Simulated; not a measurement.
## AlGaP$_{2}$: symmetry broken, then relaxed

Computed with DFT PBE, scalar-relativistic, plane waves, PAW. Cutoff 420 eV, Γ-centred 6×6×4 k-points, Gaussian smearing of 0.05 eV. No spin polarisation. Energies are free energies at this smearing, counted from the undisturbed cell; pressure is positive in compression.

Zero of the scan (relaxed at this level; it needn't be the usual structure):

```yaml
crystal:
  lattice:
    - [3.89608, 0.00000, 0.00000]
    - [0.00000, 3.89608, 0.00000]
    - [0.00000, 0.00000, 5.50200]
  atoms:
    - { symbol: Al, position: [0.50000, 0.50000, 0.50000] }
    - { symbol: Ga, position: [0.00000, 0.00000, 0.00000] }
    - { symbol: P, position: [0.00000, 0.50000, 0.25116] }
    - { symbol: P, position: [0.50000, 0.00000, 0.74884] }
```

The atoms are displaced (Å, in the unstrained cell):

| atom | ux | uy | uz |
| --- | --- | --- | --- |
| Al1 | 0.082 | -0.208 | -0.378 |
| Ga2 | 0.138 | -0.125 | -0.008 |
| P3 | -0.278 | -0.002 | 0.502 |
| P4 | 0.059 | 0.335 | -0.115 |

The atoms are then relaxed in that fixed cell.

Problem. Does the relaxation return to the undisturbed structure?

Solution. Yes (up to a choice of domain or origin): same space group and volume, and an energy 0.0 meV/atom from it. The disturbance itself cost 1755.3 meV/atom. The final space group reads P-4m2 (tolerance 0.05 Å) and the volume changes by 0.00 %.

Final structure:

```
Al Ga P
1.0
     3.89608    0.00000    0.00000
     0.00000    3.89608    0.00000
     0.00000    0.00000    5.50200
Al Ga P
1 1 2
Direct
  0.49998 0.50002 0.50000
  0.00003 0.99998 0.00000
  0.99996 0.50000 0.25120
  0.50002 0.00001 0.74880
```

The relaxation, step by step (energy from the first step):

```
step  ΔE (meV/atom) largest force component (eV/Å) pressure (GPa)
   1            0.0                          21.531             n/a
   2        -1117.9                           5.711             n/a
   3        -1574.8                           2.699             n/a
   4        -1755.2                           0.081             n/a
   5        -1755.3                           0.001             n/a
   6        -1755.3                           0.001             n/a
```

Frames along the relaxation (Å, eV/Å):

```xyz
4
Lattice="3.896 0.000 0.000 0.000 3.896 0.000 0.000 0.000 5.502" Properties=species:S:1:pos:R:3:forces:R:3 pbc="T T T" step=1
Al    2.030    1.740    2.373  -20.921   -0.653    6.114
Ga    0.138   -0.125   -0.008   -0.802    0.546   -0.326
P    -0.278    1.946    1.884   21.531    2.926   -8.582
P     2.007    0.335    4.005    0.192   -2.819    2.794
4
Lattice="3.896 0.000 0.000 0.000 3.896 0.000 0.000 0.000 5.502" Properties=species:S:1:pos:R:3:forces:R:3 pbc="T T T" step=2
Al    1.938    1.770    2.453   -5.250    0.824    3.627
Ga    0.106   -0.102   -0.016   -0.600    0.560   -0.020
P    -0.155    1.975    1.739    5.711    0.837   -4.992
P     2.007    0.253    4.078    0.138   -2.221    1.385
4
Lattice="3.896 0.000 0.000 0.000 3.896 0.000 0.000 0.000 5.502" Properties=species:S:1:pos:R:3:forces:R:3 pbc="T T T" step=3
Al    1.899    1.848    2.596   -0.779    1.233    2.251
Ga    0.080   -0.070   -0.020   -0.308    0.584    0.293
P    -0.091    1.975    1.554    1.161   -0.202   -2.699
P     2.009    0.144    4.123   -0.073   -1.615    0.154
4
Lattice="3.896 0.000 0.000 0.000 3.896 0.000 0.000 0.000 5.502" Properties=species:S:1:pos:R:3:forces:R:3 pbc="T T T" step=4
Al    1.948    1.949    2.752   -0.044   -0.002   -0.017
Ga    0.001   -0.001   -0.001    0.010    0.001    0.007
P    -0.005    1.947    1.376    0.058    0.003    0.081
P     1.951    0.001    4.125   -0.024   -0.002   -0.072
4
Lattice="3.896 0.000 0.000 0.000 3.896 0.000 0.000 0.000 5.502" Properties=species:S:1:pos:R:3:forces:R:3 pbc="T T T" step=5
Al    1.948    1.948    2.751   -0.001    0.000    0.000
Ga    0.000    0.000    0.000    0.000    0.001    0.000
P     0.000    1.948    1.382    0.001    0.000    0.000
P     1.948    0.000    4.120    0.000    0.000    0.000
4
Lattice="3.896 0.000 0.000 0.000 3.896 0.000 0.000 0.000 5.502" Properties=species:S:1:pos:R:3:forces:R:3 pbc="T T T" step=6
Al    1.948    1.948    2.751   -0.001    0.000    0.000
Ga    0.000    0.000    0.000    0.000    0.001    0.000
P     0.000    1.948    1.382    0.001    0.000    0.000
P     1.948    0.000    4.120    0.000    0.000    0.000
```

Cost: 3 runs of about 0.57 core-minutes in all, on AMD EPYC 9R45 (Zen 5) (shared hosts).